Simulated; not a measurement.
**MnI2: the effect of functional**

The system is MnI2.

```
I Mn
1.0
     4.18755    0.00000    0.00000
    -2.09378    3.62653    0.00000
     0.00000    0.00000    6.86517
I Mn
2 1
Direct
  0.66667 0.33333 0.75000
  0.33333 0.66667 0.25000
  0.00000 0.00000 0.00000
```

The cell isn't the ideal one: volume scaled by 1.02.

Alike in all runs:

* Program: an electronic-structure code
* Task: single point
* Potentials or basis: all-electron LAPW, scalar-relativistic
* Basis error allowed: 0.002 eV/atom
* k mesh: 7 × 7 × 4
* Occupations: fermi-dirac, width 0.05 eV
* Spin: collinear spin, ferromagnetic start
* Starting moments: [0.0, 0.0, 4.0] μB

```csv
functional,cutoff,gap on the mesh (eV),pressure (GPa),largest force (eV/Å)
LDA,187 eV (chosen from the basis error),0.95,-4.4,0.73
PBEsol,187 eV (chosen from the basis error),?,?,?
r2SCAN,186 eV (chosen from the basis error),2.20,-1.2,0.45
```

Task: What does the run with functional PBEsol give?

Result: gap on the mesh 1.18 eV; pressure -3.0 GPa; largest force 0.61 eV/Å.

Caveats: spin-orbit coupling is left out, which moves the levels of the heavy elements; an odd mesh through Γ misses points on the zone boundary, where band edges often lie; the cell's inner coordinates are idealised or old, which leaves forces on the atoms; this functional lacks dispersion, which binds the layers, so the pressure and a relaxed spacing across them are unreliable (some runs).

Runs at the PBE level aren't shown here.

Wall-clock times with 3 atoms in the input: LDA single point, 13 s; PBEsol single point, 15 s; r2SCAN single point, 16 s. They ran on 4 threads of Intel Xeon Platinum 8259CL (Skylake/Cascade Lake). The times give a sense of scale, and aren't a controlled comparison. The hosts were shared, so the times are rough. The program was a development build.
